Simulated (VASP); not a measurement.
RbH, 2 atoms in the cell. It takes space group I4mm (No. 107, tetragonal). The conventional cell has a = 4.269 Å, b = 4.269 Å, c = 6.037 Å, α = 90.00°, β = 90.00°, γ = 90.00°. Rb (site symmetry 4mm) has 6 H at 2.82 to 3.22 Å as nearest neighbours. H (site symmetry 4mm) is surrounded by 6 Rb at 2.82 to 3.22 Å.  The cell isn't the ideal one: all H atoms moved -0.200 Å, as atom 2 along Cartesian [0 0 1].

- Program: VASP 6.6.1
- Task: single point
- Functional: PBEsol
- Potentials or basis: VASP PAW PBE potentials, release 64 (Rb_sv, H)
- Cutoff: 520 eV
- k mesh: 8 × 8 × 8
- Occupations: gaussian, width 0.05 eV
- Spin: no spin polarisation
- Dipole correction: no
- Further INCAR settings: ALGO = Normal; EDIFF = 1e-06; NBANDS = 12

Potentials or basis: VASP PAW PBE potentials, release 64 (Rb_sv, H).

The run is started by

```console
$ cat potpaw_PBE.64/Rb_sv/POTCAR potpaw_PBE.64/H/POTCAR > POTCAR
$ mpirun -np 1 vasp_std > vasp.out
```

Hardware: 1 thread of Intel(R) Xeon(R) Platinum 8259CL CPU @ 2.50GHz (Skylake/Cascade Lake), on a shared host.

Problem. How long does it take, and how much memory?

Solution. Wall time 20 s on 1 thread of Intel(R) Xeon(R) Platinum 8259CL CPU @ 2.50GHz (Skylake/Cascade Lake), on a shared host, peak memory 0.19 GiB. Counts: scf iterations 13, k points 59.
